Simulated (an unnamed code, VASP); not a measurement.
# One calculation of Mg2Ge, two programs

INCAR

```
PREC = Accurate
ENCUT = 520
EDIFF = 1E-6
ISMEAR = 0
SIGMA = 0.05
LREAL = False
LASPH = True
NELM = 100
ALGO = Fast
ISIF = 2
LWAVE = False
LCHARG = False
GGA = PS
NBANDS = 16
```

Contents of KPOINTS:

```
regular mesh
0
Gamma
  10 10 10
```

Contents of POSCAR:

```
Mg2Ge
1.0
    0.0000000000      3.3182182800      3.3182182800
    3.3182182800      0.0000000000      3.3182182800
    3.3182182800      3.3182182800      0.0000000000
Mg Ge
2 1
Direct
    0.2500000000      0.2500000000      0.2500000000
    0.7500000000      0.7500000000      0.7500000000
    0.0000000000      0.0000000000      0.0000000000
```

Input for the unnamed code:

```yaml
crystal:
  lattice:
    - [0.0, 3.31821828, 3.31821828]
    - [3.31821828, 0.0, 3.31821828]
    - [3.31821828, 3.31821828, 0.0]
  atoms:
    - { symbol: Mg, position: [0.25, 0.25, 0.25] }
    - { symbol: Mg, position: [0.75, 0.75, 0.75] }
    - { symbol: Ge, position: [0.0, 0.0, 0.0] }
basis:
  ecutwfc: 420
kpoints:
  mp_grid: { grid: [10, 10, 10] }
hamiltonian:
  xc: pbesol
scf:
  occupations: { method: gaussian, width: 0.05 }
output:
  forces: true
  stress: true
  eigenvalues: true
```

Alike in both runs: task single point; functional PBEsol; k mesh 10 × 10 × 10; occupations gaussian, width 0.05 eV; no spin polarisation.

|  | VASP | unnamed code |
| --- | --- | --- |
| version | VASP 6.6.1 | unnamed code |
| potentials or method | VASP PAW PBE potentials, release 64 (Mg, Ge_d) | scalar-relativistic, plane waves, PAW |
| plane-wave cutoff (eV) | 520 | 420 |
| valence electrons in the cell | 18 | 34 |

```tsv
	VASP	unnamed code	unnamed code less VASP
gap on the k mesh at the Fermi level (eV)	0.18	0.18	+0.001
least direct gap on the mesh (eV)	0.37	0.37	-0.002
pressure (GPa)	-5.2	-5.1	+0.13
```

With one functional, cell and mesh, what is left measures potentials, basis and numerics. The two sets of potentials don't hold the same shells in valence.

Caveats: the PAW data sets were made with another functional, which shifts forces and pressure a little (VASP). A k mesh can miss the band edges.

Cost of the runs:

|  | unnamed code | VASP |
| --- | --- | --- |
| wall time | 13 s | not given |
| run on | 1 thread | 1 core |
| processor | not recorded | Intel Xeon Platinum 8488C (Sapphire Rapids) |
| launch command | `dft run input.yaml --threads 1 --pin off --max-ram 1331MiB --backend cpu --events-out ev --progress --plain --runs-dir out` | `mpirun -np 1 vasp_std > vasp.out` |

Each time is that of a single run on a host shared with other jobs, which can slow it. A time includes anything else that the run computed. The unnamed code was a development build.
